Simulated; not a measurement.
# TeRh: electron density at the nuclei under pressure

```
Te Rh
1.0
     3.99000    0.00000    0.00000
    -1.99500    3.45544    0.00000
     0.00000    0.00000    5.66000
Te Rh
2 2
Direct
  0.33333 0.66667 0.25000
  0.66667 0.33333 0.75000
  0.00000 0.00000 0.00000
  0.00000 0.00000 0.50000
```

Atom numbers follow the list: Te1, Te2, Rh3, Rh4.

The cell is COD entry 9008916, as deposited and not checked against the literature; nothing was relaxed.

No spin–orbit coupling, which matters for the heavy atoms here.

Level of theory: DFT, PBEsol, all-electron PAW with datasets made for the crystal, scalar-relativistic.

The runs use a Γ-centred 10×10×6 k mesh, Fermi–Dirac smearing of 0.05 eV, cutoff 280 eV (chosen by the program for this cell), no spin polarisation.

The contact density is the mean electron density over the nuclear volume; its changes set Mössbauer isomer shifts. Changes below are taken from the unscaled cell, where it is 1.46647e+06 e/Å³ at Te1, 788672 e/Å³ at Rh3.

The datasets are made afresh for each cell, so very small changes are uncertain. Scalar relativity leaves out the p1/2 density at heavy nuclei.

Question: Does compression raise or lower the contact density at Rh3?

Answer: It raises it, by 8.16 e/Å³ over the whole range.

Question: Tabulate the changes with volume.

Answer: 
```json
{"V/V(cell)": "0.9400", "P (GPa)": "10.2", "Δρ(0) Te1 (e/Å³)": "-7.61", "Δρ(0) Rh3 (e/Å³)": "4.24"}
{"V/V(cell)": "0.9600", "P (GPa)": "6.3", "Δρ(0) Te1 (e/Å³)": "-4.98", "Δρ(0) Rh3 (e/Å³)": "2.79"}
{"V/V(cell)": "0.9800", "P (GPa)": "2.9", "Δρ(0) Te1 (e/Å³)": "-2.44", "Δρ(0) Rh3 (e/Å³)": "1.38"}
{"V/V(cell)": "0.9900", "P (GPa)": "1.3", "Δρ(0) Te1 (e/Å³)": "-1.21", "Δρ(0) Rh3 (e/Å³)": "0.69"}
{"V/V(cell)": "1.0000", "P (GPa)": "-0.2", "Δρ(0) Te1 (e/Å³)": "0.00", "Δρ(0) Rh3 (e/Å³)": "0.00"}
{"V/V(cell)": "1.0100", "P (GPa)": "-1.6", "Δρ(0) Te1 (e/Å³)": "1.17", "Δρ(0) Rh3 (e/Å³)": "-0.67"}
{"V/V(cell)": "1.0200", "P (GPa)": "-2.9", "Δρ(0) Te1 (e/Å³)": "2.32", "Δρ(0) Rh3 (e/Å³)": "-1.34"}
{"V/V(cell)": "1.0400", "P (GPa)": "-5.3", "Δρ(0) Te1 (e/Å³)": "4.54", "Δρ(0) Rh3 (e/Å³)": "-2.65"}
{"V/V(cell)": "1.0600", "P (GPa)": "-7.5", "Δρ(0) Te1 (e/Å³)": "6.67", "Δρ(0) Rh3 (e/Å³)": "-3.92"}
```

Cost: 9 timed runs behind this (inputs of 4 atoms) took 6.5 to 22 s of wall time each (median 14 s), on one thread of AMD EPYC 9R45 (Zen 5) or Arm Neoverse V1. Launch command: `dft run input.yaml --threads 1 --pin off --max-ram 4096MiB --backend cpu --events-out ev --progress --plain --runs-dir out`. The hosts were shared with other jobs. The program was a development build.
